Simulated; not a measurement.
# HgPt (P4/mmm), one atom moved over a plane

Method: DFT PBEsol, scalar-relativistic, plane waves, PAW. Settings: plane waves to 420 eV, k-mesh 16×16×12 (Γ-centred), Gaussian smearing 0.15 eV. Spin–orbit coupling is left out, which can shift energies with elements as heavy as these. No spin polarisation. Energies are free energies at this smearing, counted from the undisturbed cell; pressure is positive in compression.

The starting cell (as given, not relaxed at this level; it stands at 3.0 GPa, and it needn't be the usual structure):

```xyz
2
Lattice="2.9710 0.0000 0.0000 0.0000 2.9710 0.0000 0.0000 0.0000 3.8250" Properties=species:S:1:pos:R:3 pbc="T T T"
Hg    0.0000    0.0000    0.0000
Pt    1.4855    1.4855    1.9125
```

Atom 2 (Pt) is moved by p along (1.000, 0.000, 0.000) and q along (0.000, 0.000, 1.000) (Å), all else fixed. Points are written (p, q).

p was sampled at -0.300, -0.150, 0.000, 0.150, 0.300 and q at -0.300, -0.150, 0.000, 0.150, 0.300.

Q: Where on the computed points is the energy highest, and how high?

A: At (-0.300, -0.300), (-0.300, 0.300), (0.300, -0.300), (0.300, 0.300): 0.75 eV/cell.

Q: Away from (0, 0), which computed point is lowest?

A: (-0.150, 0.000), (0.150, 0.000): 0.05 eV/cell.

The map, in eV/cell:

```
 p \ q  -0.300  -0.150  0.000  0.150  0.300
-0.300    0.75    0.33   0.19   0.33   0.75
-0.150    0.51    0.16   0.05   0.16   0.51
 0.000    0.43    0.10   0.00   0.10   0.43
 0.150    0.51    0.16   0.05   0.16   0.51
 0.300    0.75    0.33   0.19   0.33   0.75
```

Cost: 9 of the runs behind this (PBEsol single point; inputs of 2 atoms) took 23 s to 1.9 min of wall time each (median 73 s), on one thread of Arm Neoverse N1. Launch command: `dft run input.yaml --threads 1 --pin off --max-ram 2560MiB --backend cpu --events-out ev --progress --plain --runs-dir out`. The hosts were shared with other jobs. The program was a development build.
